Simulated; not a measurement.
**TaAl3: stress in a strained cell**

Aim: deform TaAl3 (zz strain of -2 %) and compute stress, forces and field gradients with LAPW, PAW and all-electron datasets made for the crystal.

Method: DFT LDA, scalar-relativistic.

## (1) The structure to begin with

Symmetry: I4/mmm, No. 139, tetragonal system. The conventional cell has a = 3.841 Å, b = 3.841 Å, c = 8.540 Å, α = 90.00°, β = 90.00°, γ = 90.00°. Ta (site symmetry 4/mmm) is surrounded by 12 Al at 2.72 to 2.87 Å. Al (site symmetry 4/mmm) is surrounded by 4 Ta at 2.72 Å and 8 Al at 2.87 Å. Al (site symmetry -4m2) is surrounded by 8 Al at 2.72 to 2.87 Å and 4 Ta at 2.87 Å.

Coordinates:

```xyz
4
Lattice="-1.9206 1.9206 4.2701 1.9206 -1.9206 4.2701 1.9206 1.9206 -4.2701" Properties=species:S:1:pos:R:3 pbc="T T T"
Ta    0.0000    0.0000    4.2701
Al    0.0000    0.0000    0.0000
Al    0.0000    1.9206    2.1351
Al    1.9206    0.0000    2.1351
```

Atoms are numbered in the order of the input: Ta1, Al2, Al3, Al4.

## (2) After the deformation

Space group I4/mmm before, I4/mmm after.

## (3) LAPW, all electrons

The input, input.yaml:

```yaml
crystal:
  lattice:
    - [-1.9206, 1.9206, 4.184698]
    - [1.9206, -1.9206, 4.184698]
    - [1.9206, 1.9206, -4.184698]
  atoms:
    - { symbol: Ta, position: [0.5, 0.5, 0.0] }
    - { symbol: Al, position: [0.0, 0.0, 0.0] }
    - { symbol: Al, position: [0.75, 0.25, 0.5] }
    - { symbol: Al, position: [0.25, 0.75, 0.5] }
kpoints:
  mp_grid: { grid: [15, 15, 15] }
  band_path:
    path:
      - [0.0, 0.0, 0.0]
      - [0.0, 0.0, 0.5]
      - [0.25, 0.25, 0.25]
      - [0.0, 0.5, 0.0]
      - [0.0, 0.0, 0.0]
      - [0.5, 0.5, -0.5]
      - [0.3026605772, 0.6973394228, -0.3026605772]
      - [-0.3026605772, 0.3026605772, 0.3026605772]
      - [0.0, 0.0, 0.0]
    npoints: 5
scf:
  occupations: { method: fermi_dirac, width: 0.05 }
hamiltonian:
  xc: lda
  pseudopotentials: { kind: all_electron, lapw: { basis_error: 0.001 } }
output:
  forces: true
  stress: true
  eigenvalues: true
```

The run is started by

```bash
$ dft run input.yaml --threads 1 --pin off --max-ram 4096MiB --backend cpu --events-out ev --progress --plain --runs-dir out
```

Standard output:

```text
LAPW: plane waves up to 7.690 Å⁻¹, error target 1.0e-3 eV per atom; small_component_spin mean_spin; Al in spheres of 1.198 Å, 11 of its electrons in bands, Dirac shells []; Ta in spheres of 1.518 Å, 37 of its electrons in bands, Dirac shells []
Engine: dft
Pseudopotentials: kind: all_electron
Pseudopotential: Ta, LAPW, valence charge 37, Koelling and Harmon's equation, gaussian nucleus
Pseudopotential: Al, LAPW, valence charge 11, Koelling and Harmon's equation, gaussian nucleus
Functional definition: SPW92
  exchange = slater_x
  correlation = pw_c
Crystal: 4 atoms, lattice volume = 61.744 Å³
Basis set: ecut = 225.3000179049286 eV, 471 PW (Γ), FFT grids on a1+a3, a2+a3, a3, exchange–correlation at level 2
Bands: 42, of which v1, the nominal top of the filled ones, is band 35 counted from 1 (34 counted from 0)
Symmetry: 16 space group operations
Space group: I4/mmm (ITA 139), of the structure as read, at distance tolerance 4.0e-5 Å
k-points: 288 of 3375
Non-local potential: Ta, projectors of the file, none
Non-local potential: Al, projectors of the file, none
Initial density: superposition of atomic densities (chi_scale 0.1, normalization cell, long waves kept (reshape's long-wave potential 0.00 eV rms))
Initial wavefunctions: plane waves of lowest kinetic energy (no species holds an atomic orbital)
Functional: x = slater, c = lda
iter 1 solved again at ethr=5.25e-4 eV; its pass at ethr=1.00e-1 eV (dr2=3.67e-1 eV) is discarded
SCF iter   1: F=—  HF=-444070.121664 eV  |F-HF|=—  |Δ(HF+E_count)|=         —  Δρ=2.42e-2  dr2=3.68e-1  ethr=5.25e-4  ⟨swp⟩=2.2  Hψ=79373  notcnv=0
preconditioner: auto → Kerker (q_TF=auto, 2.786 Å⁻¹)  [metal: Δε(μ)=0.037 eV  Ē_g=14.864 eV  σ=0.050 eV  W_gap=0.18  n_scr=30 (ndim 8)  ℏωp=25.0 eV  f_vac=0.000  D(μ)=0.58/eV (n_scr^D=0)]
SCF iter   2: F=—  HF=-444069.964919 eV  |F-HF|=—  |Δ(HF+E_count)|=   1.57e-1  Δρ=1.74e-2  dr2=2.95e-1  ethr=5.25e-4  ⟨swp⟩=2.0  Hψ=36271  notcnv=0  defer=1
SCF iter   3: F=—  HF=-444069.892899 eV  |F-HF|=—  |Δ(HF+E_count)|=   7.20e-2  Δρ=9.21e-3  dr2=5.77e-2  ethr=4.21e-4  ⟨swp⟩=2.0  Hψ=35834  notcnv=0
SCF iter   4: F=—  HF=-444069.862940 eV  |F-HF|=—  |Δ(HF+E_count)|=   3.00e-2  Δρ=3.54e-3  dr2=1.08e-2  ethr=8.24e-5  ⟨swp⟩=2.0  Hψ=34355  notcnv=0
iter 5 solved again at ethr=1.03e-6 eV; its pass at ethr=1.54e-5 eV (dr2=7.21e-4 eV) is discarded
SCF iter   5: F=—  HF=-444069.863334 eV  |F-HF|=—  |Δ(HF+E_count)|=         —  Δρ=7.90e-4  dr2=7.20e-4  ethr=1.03e-6  ⟨swp⟩=2.0  Hψ=59178  notcnv=0
the basis was enlarged: its passes take 238.3 KiB over the memory plan, 1 of 1 planned eigensolver slots
SCF iter   6: F=—  HF=-444069.861499 eV  |F-HF|=—  |Δ(HF+E_count)|=   1.83e-3  Δρ=3.13e-4  dr2=4.50e-5  ethr=1.03e-6  ⟨swp⟩=2.0  Hψ=34329  notcnv=0
SCF iter   7: F=—  HF=-444069.861488 eV  |F-HF|=—  |Δ(HF+E_count)|=   1.11e-5  Δρ=1.40e-4  dr2=1.18e-5  ethr=6.43e-8  ⟨swp⟩=2.0  Hψ=34333  notcnv=0
SCF iter   8: F=—  HF=-444069.861487 eV  |F-HF|=—  |Δ(HF+E_count)|=   1.13e-6  Δρ=3.12e-5  dr2=7.20e-7  ethr=1.69e-8  ⟨swp⟩=2.0  Hψ=34331  notcnv=0
SCF iter   9: F=-444069.861487 eV  HF=-444069.861487 eV  |F-HF|=1.97e-8  |Δ(HF+E_count)|=   1.97e-7  Δρ=8.20e-6  dr2=4.41e-8  ethr=1.03e-9  ⟨swp⟩=2.0  Hψ=34332  notcnv=0
SCF 1 converged in 9 iterations: F = -444069.861487 eV  dr2 = 4.41e-8
NSCF: frozen V_eff on 41 k-points
SCF converged after 9 iterations
Free energy (F): -444069.861487 eV
Harris-Foulkes:  -444069.861487 eV  (|F-HF|=1.97e-8)
Internal energy: -444069.855817 eV  (E = F + TS)
E sigma→0 (E₀):  -444069.858652 eV
Entropy (-TS):   -0.005670 eV (-1.417 meV/atom)
Fermi energy:    15.091213 eV
--- Per-component energies (eV) ---
  E_band       = -3543.535987
  E_kinetic    = 493297.579931
  E_xc         = -9820.192485
  E_electrostatic = -927547.243263  (all electrons and nuclei)
  E_smearing   = -0.005670  (= −TS)
  E_closure    = 0.000000  (closes the sum)
  E_atoms      = -444045.204840  (free atoms, spherical and without spin; not in F)
  Σ components = -444069.861487   (vs F -444069.861487, Δ=0.00e0)
  Basis errors (estimates in eV, not in F): energy 3.3e-4 per atom: plane waves 2.9e-4 (1.5e-4 summed), levels above the bands 2.4e-52, relativity 4.0e-9, radial functions 4.3e-5, core shells 2.3e-7; eigenvalues (radial functions only) 1.2e-6; not estimated: angular momenta, meshes, grids; target (lapw.basis_error) 1.0e-3; muffin-tin radii Al 1.198 Å, Ta 1.518 Å
--- Forces (eV/Å), atoms counted from 1 ---
  atom   1  Ta    -0.00000000     0.00000000     0.00000000
  atom   2  Al    -0.00000000     0.00000000    -0.00000000
  atom   3  Al    -0.00000000    -0.00000000     0.00000000
  atom   4  Al    -0.00000000    -0.00000000     0.00000000
  max |Σ_I F_I| component: 6.07e-18 eV/Å
--- Stress (GPa, compression-positive) ---
       -3.892972      -0.000000       0.000000
       -0.000000      -3.892972       0.000000
        0.000000       0.000000       0.926494
  P = ⅓ Tr σ = -2.2865 GPa (-22.865 kbar)
--- Band table (eV; the first three rows and the last of 288) ---
  k-point 0: bands = ["-201.0953", "-201.0557", "-201.0432", "-201.0326", "-201.0326", "-87.1752", "-86.9752", "-86.9710", "-52.4495", "-49.4239", "-49.3508", "-49.3508", "-49.1882", "-49.1882", "-49.1676", "-49.1676", "-49.1566", "-49.1530", "-19.0787", "-19.0787", "-18.8930", "-4.3873", "-4.3873", "-4.3481", "-4.3219", "-4.3199", "-4.3199", "-4.3141", "4.1081", "11.2077", "12.1712", "12.2767", "12.7785", "12.7785", "15.2176", "16.3814", "16.3814", "16.7676", "17.1837", "19.6851", "20.1942", "20.1942"]
  k-point 1: bands = ["-201.0953", "-201.0557", "-201.0432", "-201.0326", "-201.0326", "-87.1752", "-86.9751", "-86.9711", "-52.4495", "-49.4239", "-49.3508", "-49.3507", "-49.1883", "-49.1873", "-49.1686", "-49.1675", "-49.1565", "-49.1530", "-19.0810", "-19.0806", "-18.8927", "-4.3873", "-4.3873", "-4.3480", "-4.3218", "-4.3200", "-4.3199", "-4.3142", "4.2100", "11.2997", "11.9521", "12.1420", "12.5003", "13.1363", "14.6385", "16.5065", "16.5670", "17.0600", "17.1624", "19.8740", "20.2216", "20.4627"]
  k-point 2: bands = ["-201.0953", "-201.0557", "-201.0432", "-201.0326", "-201.0326", "-87.1752", "-86.9749", "-86.9713", "-52.4494", "-49.4239", "-49.3508", "-49.3507", "-49.1886", "-49.1846", "-49.1713", "-49.1673", "-49.1563", "-49.1533", "-19.0871", "-19.0857", "-18.8919", "-4.3874", "-4.3873", "-4.3476", "-4.3216", "-4.3202", "-4.3200", "-4.3143", "4.5120", "11.5473", "11.5642", "11.8921", "12.0757", "13.5822", "13.5861", "16.7279", "16.8240", "16.8668", "18.0800", "19.7955", "20.3412", "20.8056"]
  k-point 287: bands = ["-201.0953", "-201.0557", "-201.0432", "-201.0326", "-201.0326", "-87.1752", "-86.9752", "-86.9710", "-52.4497", "-49.4236", "-49.3509", "-49.3509", "-49.1879", "-49.1879", "-49.1679", "-49.1678", "-49.1567", "-49.1530", "-19.0814", "-19.0791", "-18.8993", "-4.3875", "-4.3872", "-4.3477", "-4.3216", "-4.3203", "-4.3202", "-4.3144", "6.3581", "6.4721", "11.4384", "13.1635", "13.6151", "14.3821", "14.9764", "15.0568", "15.5069", "18.2569", "20.3806", "20.4982", "20.9826", "21.1299"]
```

It took 5.2 min on 1 thread of Intel Xeon at 2.50GHz (Skylake/Cascade Lake), shared host; peak memory 1.4 GiB.

Read from it: pressure -2.29 GPa; no gap.

## (4) PAW with frozen cores

The input, input.yaml:

```yaml
crystal:
  lattice:
    - [-1.9206, 1.9206, 4.184698]
    - [1.9206, -1.9206, 4.184698]
    - [1.9206, 1.9206, -4.184698]
  atoms:
    - { symbol: Ta, position: [0.5, 0.5, 0.0] }
    - { symbol: Al, position: [0.0, 0.0, 0.0] }
    - { symbol: Al, position: [0.75, 0.25, 0.5] }
    - { symbol: Al, position: [0.25, 0.75, 0.5] }
kpoints:
  mp_grid: { grid: [15, 15, 15] }
scf:
  occupations: { method: fermi_dirac, width: 0.05 }
hamiltonian:
  xc: lda
  pseudopotentials: { kind: paw }
output:
  forces: true
  stress: true
  eigenvalues: true
  efg: { contact_densities: true }
```

The run is started by

```bash
$ dft run input.yaml --threads 1 --pin off --max-ram 4096MiB --backend cpu --events-out ev --progress --plain --runs-dir out
```

Standard output:

```text
Ta: output.efg is read without spin–orbit coupling, which moves field gradients at and beside such atoms by some per cent and up to a factor of two; PAW files take it under magnetization.noncollinear and magnetization.spin_orbit
[... 1 set-up line as earlier in the session ...]
Pseudopotentials: kind: paw
Pseudopotential: Ta, paw, valence charge 13, recommended cutoff 420 eV (normal)
Pseudopotential: Al, paw, valence charge 3, recommended cutoff 420 eV (normal)
[... 3 set-up lines as earlier in the session ...]
Crystal: 4 atoms, lattice volume = 61.744 Å³
Basis set: ecut = 420 eV, 1217 PW (Γ)
Bands: 15, of which v1, the nominal top of the filled ones, is band 11 counted from 1 (10 counted from 0)
[... 2 set-up lines as earlier in the session ...]
k-points: 288 of 3375
Non-local potential: Ta, projectors of the file, l = 0: 3, l = 1: 2, l = 2: 2, l = 3: 1
Non-local potential: Al, projectors of the file, l = 0: 2, l = 1: 2, l = 2: 1
PAW form: soft (Blöchl's): semilocal exchange-correlation on the pseudo side does not see the compensation charge
PAW frozen core: Ta, regenerated for the run's functional, and the local potential with it (the file was generated under x = pbe(κ = 0.804, μ = 0.2195149727645171), c = pbe(β = 0.06672455060314922))
PAW frozen core: Al, regenerated for the run's functional, and the local potential with it (the file was generated under x = pbe(κ = 0.804, μ = 0.2195149727645171), c = pbe(β = 0.06672455060314922))
PAW one-centre angular grid: Ta, 590 points (default); XC on 64 Gauss nodes
PAW one-centre angular grid: Al, 110 points (default); XC on 64 Gauss nodes
Initial density: superposition of atomic densities (neutral atoms: chi_scale 0, normalization atom), corrected by the library's trained network
Initial wavefunctions: pseudopotential atomic-orbital guess
[... 1 set-up line as earlier in the session ...]
SCF iter   1: F=—  HF=-11222.558868 eV  |F-HF|=—  |Δ(HF+E_count)|=         —  Δρ=6.03e-3  dr2=4.22e-2  ethr=1.77e-3  ⟨swp⟩=5.9  Hψ=26294  notcnv=0
preconditioner: auto → Kerker (q_TF=auto, 2.297 Å⁻¹)  [metal: Δε(μ)=0.020 eV  Ē_g=6.109 eV  σ=0.050 eV  W_gap=0.10  n_scr=10 (ndim 8)  ℏωp=17.7 eV  f_vac=0.000  D(μ)=0.65/eV (n_scr^D=0)]
SCF iter   2: F=—  HF=-11222.550778 eV  |F-HF|=—  |Δ(HF+E_count)|=   8.09e-3  Δρ=2.60e-3  dr2=4.82e-3  ethr=1.92e-4  ⟨swp⟩=1.7  Hψ=7022  notcnv=0
SCF iter   3: F=—  HF=-11222.549653 eV  |F-HF|=—  |Δ(HF+E_count)|=   1.12e-3  Δρ=8.82e-4  dr2=4.55e-4  ethr=2.19e-5  ⟨swp⟩=2.0  Hψ=5211  notcnv=0
SCF iter   4: F=—  HF=-11222.549521 eV  |F-HF|=—  |Δ(HF+E_count)|=   1.33e-4  Δρ=1.24e-4  dr2=1.39e-5  ethr=2.07e-6  ⟨swp⟩=2.4  Hψ=6268  notcnv=0
SCF iter   5: F=—  HF=-11222.549517 eV  |F-HF|=—  |Δ(HF+E_count)|=   3.71e-6  Δρ=1.93e-5  dr2=3.25e-7  ethr=6.30e-8  ⟨swp⟩=2.1  Hψ=5990  notcnv=0
SCF iter   6: F=-11222.549517 eV  HF=-11222.549517 eV  |F-HF|=2.11e-10  |Δ(HF+E_count)|=   6.54e-8  Δρ=2.00e-6  dr2=1.82e-9  ethr=4.55e-10  ⟨swp⟩=5.1  Hψ=19298  notcnv=0
SCF 1 converged in 6 iterations: F = -11222.549517 eV  dr2 = 1.82e-9
SCF converged after 6 iterations
Free energy (F): -11222.549517 eV
Harris-Foulkes:  -11222.549517 eV  (|F-HF|=2.11e-10)
Internal energy: -11222.543820 eV  (E = F + TS)
E sigma→0 (E₀):  -11222.546668 eV
Entropy (-TS):   -0.005697 eV (-1.424 meV/atom)
Fermi energy:    11.788077 eV
--- Per-component energies (eV) ---
  E_band       = -136.166668
  E_kinetic    = 441.218739
  E_local      = -956.589710  (includes V_loc(G=0)·N_el)
  E_nonlocal   = 54.349027
  E_hartree    = 375.815680
  E_xc         = -337.419990
  E_vxc        = -295.246973  (∫ρ·V_xc dr)
  E_paw        = -9479.964780  (= ΣΔE_a)
  E_vpaw       = -131.528872  (= ΣTr[D̂ρ^β])
  E_aug_tail   = 0.000131  (compensation charges beyond the density's cutoff)
  E_ewald      = -1320.378970
  E_core_change = 0.426052  (= ΣΔE_core)
  E_smearing   = -0.005697  (= −TS)
  E_closure    = -0.000000  (closes the sum)
  Σ components = -11222.549517   (vs F -11222.549517, Δ=0.00e0)
--- Forces (eV/Å), atoms counted from 1 ---
  atom   1  Ta     0.00000000     0.00000000    -0.00000000
  atom   2  Al     0.00000000     0.00000000    -0.00000000
  atom   3  Al    -0.00000000    -0.00000000     0.00000000
  atom   4  Al     0.00000000    -0.00000000     0.00000000
  max |Σ_I F_I| component: 2.43e-17 eV/Å
--- Stress (GPa, compression-positive) ---
       -3.751549       0.000000      -0.000000
        0.000000      -3.751549      -0.000000
       -0.000000       0.000000       1.042777
  P = ⅓ Tr σ = -2.1534 GPa (-21.534 kbar)
--- PAW observables at the nuclei: V_zz in 10²¹ V/m², potentials from the cell's mean, atoms counted from 1 ---
  atom   1  Ta V_zz =   -26.927607   η = 0.0000   by run symmetry: allowed
            electrostatic potential = -14491.714166 V   contact ρ = 8123642.301104 e/Å³
  atom   2  Al V_zz =    +4.239732   η = 0.0000   by run symmetry: allowed
            electrostatic potential = -1235.881137 V   contact ρ = 9987.022718 e/Å³
  atom   3  Al V_zz =    -1.126128   η = 0.0000   by run symmetry: allowed
            electrostatic potential = -1235.974214 V   contact ρ = 9983.991865 e/Å³
  atom   4  Al V_zz =    -1.126128   η = 0.0000   by run symmetry: allowed
            electrostatic potential = -1235.974214 V   contact ρ = 9983.991865 e/Å³
--- Band table (eV; the first three rows and the last of 288) ---
  k-point 0: bands = ["-55.7316", "-22.3651", "-22.3651", "-22.1710", "0.8102", "7.9055", "8.8668", "8.9762", "9.4793", "9.4793", "11.9108", "13.0753", "13.0753", "13.4707", "13.8678"]
  k-point 1: bands = ["-55.7315", "-22.3673", "-22.3669", "-22.1707", "0.9119", "7.9975", "8.6522", "8.8378", "9.2007", "9.8362", "11.3337", "13.2003", "13.2588", "13.7472", "13.8660"]
  k-point 2: bands = ["-55.7313", "-22.3734", "-22.3721", "-22.1699", "1.2134", "8.2478", "8.2620", "8.5919", "8.7718", "10.2811", "10.2831", "13.4177", "13.5179", "13.5594", "14.7847"]
  k-point 287: bands = ["-55.7315", "-22.3678", "-22.3655", "-22.1771", "3.0576", "3.1717", "8.1338", "9.8615", "10.3151", "11.0807", "11.6730", "11.7535", "12.2022", "14.9446", "17.0866"]
```

Wall time 33 s (1 thread of Intel Xeon at 2.50GHz (Skylake/Cascade Lake), shared host); peak memory 0.57 GiB.

Result: pressure -2.15 GPa; no gap; Vzz Ta1 -26.93 (η = 0.00), Al2 4.24 (η = 0.00), Al3 -1.13 (η = 0.00) (10²¹ V/m²).

(Continued in part 2 of 2.)
